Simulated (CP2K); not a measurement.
**Te2Au under changes of volume**

One of the cells (26.840 Å³/atom); the others are scaled copies at fixed shape and fractional positions:

```
CELL_PARAMETERS angstrom
4.22056 0.00000 0.00000
1.91177 3.76274 0.00000
-0.00287 -0.00176 5.07030
ATOMIC_POSITIONS crystal
Au 0.00000 0.00000 0.00000
Te 0.31065 0.31065 0.71167
Te 0.68935 0.68935 0.28833
```

```yaml
Program: CP2K 2026.2
Functional: PBEsol
Potentials_or_basis: POTENTIAL_UZH Au GTH-PBE-q11, Te GTH-PBE-q6; TZVP-MOLOPT-PBE-GTH basis
Density_cutoff: 6803 eV
k_mesh: 7 × 7 × 5
Occupations: fermi-dirac, width 0.05 eV
Spin: no spin polarisation
```

```csv
volume (Å³/atom),energy over the lowest point (meV/atom),pressure (GPa),largest force (eV/Å)
25.230,34.92,6.6,0.971
25.767,16.66,4.4,0.801
26.303,?,?,?
26.840,0.00,0.7,0.501
27.377,0.15,-0.8,0.369
27.914,5.10,-2.1,0.248
28.451,14.30,-3.3,0.138
```

Question: What does the run at 26.303 Å³/atom give?

Answer: Energy over the lowest point 5.27 meV/atom; pressure 2.5 GPa; largest force 0.644 eV/Å.

Worked out: A Birch-Murnaghan fit of order 3 (a polynomial in V^(-2/3)) to the other rows has its minimum at 27.09 Å³/atom with B0 = V·E''(V) = 77 GPa and B' = 5.0 at fixed shape and positions, which overstates the stiffness. It gives 5.29 meV/atom at 26.303 Å³/atom, against the run's 5.27, and -dE/dV = 2.5 GPa, against 2.5.

Energies are extrapolated to zero smearing.

Caveats: with these potentials and basis sets, volumes of gold and of layered tellurides can stand 1.5 % and more from those of plane-wave programs; the potentials were made for another functional, which shifts forces and pressure; the basis of atomic orbitals isn't converged, which shifts pressures, moduli and gaps.

Cost: 7 timed runs behind this (PBEsol single point; inputs of 3 atoms) needed 27 to 35 s of wall time each (median 29 s), on one thread of Arm Neoverse V2. Launch command: `OMP_NUM_THREADS=1 cp2k.psmp -i te2au_eos.inp -o te2au_eos.out`. The hosts were shared with other jobs, which can slow a run.
